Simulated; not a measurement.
A 3-atom cell of CaC2 (Immm) from a materials database, relaxed with r2SCAN: the symmetry is Immm (No. 71, orthorhombic); conventional cell a = 3.779 Å, b = 4.871 Å, c = 5.330 Å, 16.35 Å³ an atom. Ca is surrounded by 8 C at 2.62–2.74 Å; C is surrounded by 1 C at 1.25 Å and 4 Ca at 2.62–2.74 Å. One-shot G0W0@r2SCAN in a plane-wave code on a 4×4×4 mesh (contour deformation, no spin-orbit coupling), from an r2SCAN gap of 2.765 eV over the mesh points (the G0W0 gap is indirect on the mesh); the number N of bands summed and the screening cutoff rise together. The values are computed, spin-unpolarised, and not measurements.

```
  N  cutoff (eV)  1000/N  G0W0 gap (eV)
 88           80  11.364          4.667
193          140   5.181          4.801
```

**Lay a straight line in 1000/N through these rows.** The slope is -0.0217 eV per unit of 1000/N and the intercept 4.913 eV.

**Predict the gap at N = 347 (210 eV).** 4.913 + (-0.0217) × 2.882 = 4.850 eV; the run gives 4.883 eV, +0.033 eV from the line.

**With that run's result added, what limit do the last two rows suggest?** Their slope is (4.883 − 4.801)/(2.882 − 5.181) = -0.0357, which meets 1/N = 0 at 4.99 eV, against 4.913 eV from the first line. The slope steepens, so 1/N isn't yet asymptotic and the true limit probably lies higher still; the k mesh isn't extrapolated.

Timing: 3 timed runs behind this (inputs of 3 atoms) took 14 s to 2.7 min of wall time each, on 2 threads of AMD EPYC 7B13 (Zen 3). Launch command: `dft run input.yaml --threads 2 --pin off --max-ram 3686MiB --backend cpu --events-out ev --progress --plain --runs-dir out`. The hosts were shared, and the program was a development build.
